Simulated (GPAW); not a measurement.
Wanted: an ASE script for a GPAW 26.7.0 run.

| Property | Result |
| --- | --- |
| Task | equation of state |
| Functional | TPSS |
| Dispersion | D3 |
| Potentials or basis | GPAW PAW data sets (gpaw-data 1.2.1) |
| Cutoff | 600 eV |
| Basis | pw |
| k mesh | 8 × 8 × 8 |
| Occupations | fermi-dirac, width 0.05 eV |
| Spin | no spin polarisation |
| Eigensolver | davidson |
| Maxiter | 150 |
| Eos scales | [0.94, 0.96, 0.98, 1.0, 1.02, 1.04, 1.06] |

The structure of GaAs lies in GaAs.xyz:

```xyz
2
Lattice="0.0000000000 2.8268500000 2.8268500000 2.8268500000 0.0000000000 2.8268500000 2.8268500000 2.8268500000 0.0000000000" Properties=species:S:1:pos:R:3 pbc="T T T"
As     4.2402750000      4.2402750000      4.2402750000
Ga     0.0000000000      0.0000000000      0.0000000000
```

The input as run:

run.py

```python
from ase.calculators.mixing import SumCalculator
from ase.eos import EquationOfState
from ase.io import Trajectory, read
from ase.units import GPa
from dftd3.ase import DFTD3
from gpaw import GPAW, PW

atoms = read('GaAs.xyz')

traj = Trajectory('eos.traj', 'w')
volumes, energies = [], []
for x in [0.94, 0.96, 0.98, 1.0, 1.02, 1.04, 1.06]:
    a = atoms.copy()
    a.set_cell(atoms.cell * x**(1 / 3), scale_atoms=True)
    calc = GPAW(mode=PW(600),
                xc='MGGA_X_TPSS+MGGA_C_TPSS',
                kpts={'size': (8, 8, 8), 'gamma': True},
                occupations={'name': 'fermi-dirac', 'width': 0.05},
                nbands=11,
                convergence={'density': 1e-05, 'energy': 1e-05},
                eigensolver='davidson',
                maxiter=150,
                txt=f'eos-{x:.2f}.txt')
    a.calc = SumCalculator([calc, DFTD3(method='tpss', damping='d3zero')])
    energies.append(a.get_potential_energy())
    volumes.append(a.get_volume())
    p = -a.get_stress()[:3].mean() / GPa
    calc.write(f'eos-{x:.2f}.gpw')
    traj.write(a)
    print(f'{x:.2f} {volumes[-1]:10.4f} A^3 {energies[-1]:14.6f} eV {p:9.3f} GPa', flush=True)

v0, e0, B = EquationOfState(volumes, energies, eos='birchmurnaghan').fit()
print(f'V0 = {v0:.4f} A^3, E0 = {e0:.6f} eV, B0 = {B / GPa:.2f} GPa')
```

Potentials or basis: GPAW PAW data sets (gpaw-data 1.2.1), pw.

Command:

```sh
$ OMP_NUM_THREADS=1 python run.py
```

It gave:

| Item | Value |
| --- | --- |
| Equilibrium volume | 22.99 Å³/atom (rough: see the caveat) |
| Bulk modulus | 72 GPa (rough) |

Caveat: the PAW data sets were made with another functional, which shifts forces and pressure a little.

Run time: 5.7 min on 1 thread of Arm Neoverse V1 (shared host), peak memory 0.71 GiB.
